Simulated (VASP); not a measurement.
HgPt:

```
CELL_PARAMETERS angstrom
2.97100 0.00000 0.00000
0.00000 2.97100 0.00000
0.00000 0.00000 3.82500
ATOMIC_POSITIONS crystal
Hg 0.00000 0.00000 0.00000
Pt 0.50000 0.50000 0.50000
```

```yaml
Program: VASP 6.6.1
Task: relaxation of cell and atoms
Functional: PBEsol
Potentials_or_basis: VASP PAW PBE potentials, release 64 (Hg, Pt)
Cutoff: 600 eV
k_mesh: 14 × 14 × 12
Occupations: gaussian, width 0.1 eV
Spin: no spin polarisation
```

At the start: pressure 4.4 GPa; volume 16.88 Å³/atom.

Q: Where does the relaxation end?

A: Over 6 steps the energy falls by 5.8 meV/atom and the volume is 17.27 Å³/atom (+2.3 %); space group P4/mmm (No. 123, to 0.05 Å).

Step by step:
```tsv
step	energy change (eV)	largest force (eV/Å)	pressure (GPa)	volume (Å³)
1	0.0000	0.0000	4.38	33.76
2	0.0222	0.0000	-6.75	36.07
3	-0.0109	0.0000	-0.04	34.58
4	-0.0109	0.0000	-0.01	34.56
5	-0.0112	0.0000	0.00	34.56
6	-0.0116	0.0000	0.03	34.54
```

Final structure:
```cif
data_structure
_symmetry_space_group_name_H-M 'P 1'
_symmetry_Int_Tables_number 1
_cell_length_a 2.9791
_cell_length_b 2.9791
_cell_length_c 3.8922
_cell_angle_alpha 90.000
_cell_angle_beta 90.000
_cell_angle_gamma 90.000
_cell_volume 34.54
loop_
_atom_site_label
_atom_site_type_symbol
_atom_site_fract_x
_atom_site_fract_y
_atom_site_fract_z
_atom_site_occupancy
Hg1 Hg 0.00000 0.00000 0.00000 1
Pt1 Pt 0.50000 0.50000 0.50000 1
```

Caveat: the PAW data sets were made with another functional, which shifts forces and pressure a little.

Time and hardware: the PBEsol cell relaxation behind this (2 atoms in its input) took 3.2 min (wall time) on one MPI rank of Intel Xeon 6975P-C (Granite Rapids). Launch command: `mpirun -np 1 vasp_std > vasp.out`. The host was shared with other jobs.
